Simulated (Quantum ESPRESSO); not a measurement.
The system is CaC2.

```xyz
3
Lattice="-1.9343 1.9343 3.2021 1.9343 -1.9343 3.2021 1.9343 1.9343 -3.2021" Properties=species:S:1:pos:R:3 pbc="T T T"
Ca    0.0000    0.0000    0.0000
C     0.0000    0.0000    2.5752
C     0.0000    0.0000    3.8290
```

The cell comes from a database or a generator and needn't be the stable form of this composition.

Base run:

| Item | Value |
| --- | --- |
| Program | Quantum ESPRESSO 7.5 |
| Functional | BLYP |
| Potentials or basis | GBRV 1.5 PBE |
| Cutoff | 612 eV |
| Density cutoff | 4898 eV |
| k mesh | 8 × 8 × 8, shifted |
| Occupations | fermi-dirac, width 0.05 eV |
| Spin | no spin polarisation |

Its results: pressure 2.7 GPa; largest force 0.233 eV/Å; electronic dielectric tensor (diagonal) 3.54, 3.54, 4.54.

The run is repeated on the same cell with these changes: functional from BLYP to AM05. What comes out?

Pressure 0.2 GPa; largest force 1.126 eV/Å; electronic dielectric tensor (diagonal) 3.67, 3.67, 4.70.

AM05 binds more tightly than BLYP, so the same cell stands under less pressure.

Caveats: the potentials were made for another functional, which shifts forces and pressure.

Timing: of two timed runs behind this (inputs of 3 atoms), the shorter needed 10 min of wall time and the longer 11 min, on one thread of Intel Xeon at 2.5 GHz (Skylake/Cascade Lake). The hosts were shared, so the times are rough.
